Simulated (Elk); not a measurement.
MnO: interstitial charge against volume per atom

All results are calculated (Elk 11.2.3 patched). All-electron APW+lo DFT of a crystal at fixed atoms; charges and moments inside the muffin-tin spheres and between them, moments signed along the start.

Cell of the first row (space group P6_3mc, No. 186):
```
MnO
1.0
      3.3029     0.0000     0.0000
     -1.6514     2.8604     0.0000
      0.0000     0.0000     5.2756
Mn O
2 2
Direct
  0.33333 0.66667 0.01096
  0.66667 0.33333 0.51096
  0.33333 0.66667 0.37547
  0.66667 0.33333 0.87547
```

Settings of every row: method all-electron APW+lo; functional PBE; relativity scalar; k mesh 10x10x6; filling fermi-dirac; smearing width 0.0544 eV; radius times cutoff 8; density cutoff 16 1/bohr; wave l max 10; potential l max 7; inner l max 3; radial mesh scale 2; empty states per atom 8; radial step 4; loop limit 120; seed field 0.5 atomic units; point nuclei yes; added local orbitals none.

Atom:
| element | start moment (sign of the seed field) | sphere radius (Å) |
| --- | --- | --- |
| Mn | 1 | 1.0266 |
| Mn | 1 | 1.0266 |
| O | 0 | 0.7673 |
| O | 0 | 0.7673 |

Limits: a known weakness of the program can leave such a cell on a higher state; few empty states for spin.

Limits of some rows: semilocal functional can close the gap of open d or f salts (row 1, 2, 3, 4, 5, 6, 7); small gap, it may come from the mesh (row 8).

| row | volume per atom (Å³) | interstitial charge (electrons) | cell moment (bohr magneton) | interstitial moment (bohr magneton) |
| --- | --- | --- | --- | --- |
| 1 | 12.46 | 7.1399 | 9.882 | 1.316 |
| 2 | 12.725 | 7.1820 | 9.945 | 1.329 |
| 3 | 12.99 | 7.2228 | 9.978 | 1.335 |
| 4 | 13.123 | ? | ? | ? |
| 5 | 13.255 | 7.2618 | 9.992 | 1.337 |
| 6 | 13.388 | 7.2806 | 9.995 | 1.337 |
| 7 | 13.521 | 7.2988 | 9.996 | 1.337 |
| 8 | 14.051 | 7.3667 | 9.998 | 1.336 |

Question: what interstitial charge should row 4 give?

Worked fit of interstitial charge. Take t = volume per atom − 13, in Å³. The shown rows have t = -0.54, -0.275, -0.01, 0.255, 0.388, 0.521, 1.051. Least squares give interstitial charge = 7.22444 + 0.14963 × t − 0.013513 × t² electrons; a straight line predicts inner rows, each left out in turn, worse (root mean square 0.003 against 0.00022 electrons). The rows lie off it by 0.0002, -0.0003, -0.0001, 0.0001, 0.0001, 0.0001, -0.0001. The withheld row has t = 0.123, so the fit gives 7.22444 + 0.14963 × (0.123) − 0.013513 × (0.123)² = 7.2426 electrons.

The calculation gave 7.2426 electrons. The fit meets it to the printed digit.

The other values of row 4: cell moment 9.987 bohr magneton; interstitial moment 1.337 bohr magneton.

Time and hardware: 7 of the runs behind this (Elk; inputs of 4 atoms) took 15 to 44 min of wall time each (median 20 min), on one thread of various Arm Neoverse and Intel Xeon processors. Launch command: `OMP_NUM_THREADS=1 elk`. The hosts were shared, so the times are rough.
